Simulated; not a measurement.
**39K NMR of the central transition in KAlH4**

Cell: an entry of the Crystallography Open Database (COD; perhaps a calculated or model structure) whose atoms were relaxed with PBE, the cell held.

```cif
data_KAlH4
_symmetry_space_group_name_H-M 'Pnma'
_symmetry_Int_Tables_number 62
_cell_length_a 9.0090
_cell_length_b 5.7670
_cell_length_c 7.3990
_cell_angle_alpha 90.000
_cell_angle_beta 90.000
_cell_angle_gamma 90.000
loop_
_atom_site_label
_atom_site_type_symbol
_atom_site_symmetry_multiplicity
_atom_site_Wyckoff_symbol
_atom_site_fract_x
_atom_site_fract_y
_atom_site_fract_z
K K 4 c 0.1784 0.2500 0.1611
Al Al 4 c 0.5658 0.2500 0.8203
H9 H 8 d 0.4203 0.9793 0.3099
H17 H 4 c 0.7038 0.2500 0.9633
H21 H 4 c 0.4043 0.2500 0.9201
```

One atom of each set is listed.

Computed with an electronic-structure code: DFT, PBE, plane waves and PAW, scalar-relativistic, 420 eV cutoff, Γ-centred 3×5×4 k-points, Fermi–Dirac smearing 0.02 eV.

39K has I = 3/2 and Q = 60.30 mb (Pyykkö 2018); at 9.4 T its Larmor frequency is ν₀ = 18.7 MHz. Only the quadrupole interaction is simulated: positions count from each site's isotropic chemical shift, and J coupling is left out, as are shift anisotropy and dipolar coupling, which fast spinning averages.

Simulated pattern of one K site (fast magic-angle spinning, Gaussian broadening 0.1 kHz):

(offset (kHz), height): (-2.516, 0), (-2.402, 4), (-2.287, 9), (-2.173, 13), (-2.059, 21), (-1.944, 23), (-1.830, 25), (-1.716, 27), (-1.602, 30), (-1.487, 34), (-1.373, 50), (-1.259, 100), (-1.144, 87), (-1.030, 88), (-0.916, 85), (-0.801, 63), (-0.687, 53), (-0.573, 46), (-0.459, 42), (-0.344, 38), (-0.230, 35), (-0.116, 32), (-0.001, 12), (0.113, 0)

Q: Which |C_Q| and η does the pattern imply?

A: The pattern spans 2.38 kHz before broadening and its centre of gravity is at -1.04 kHz, which fixes P_Q; the places of the horns and steps fix η. That gives P_Q = 0.884 MHz, |C_Q| = 0.810 MHz and η = 0.75. The sign of C_Q can't be read from the pattern.

Timing: a run of the calculation behind this (24 atoms in its input) took 60 s (wall time) on one thread of Arm Neoverse V1. The command was `dft run input.yaml --threads 1 --pin off --max-ram 2560MiB --backend cpu --events-out ev --progress --plain --runs-dir out`. The host was shared, so the time is rough. The program was a development build.
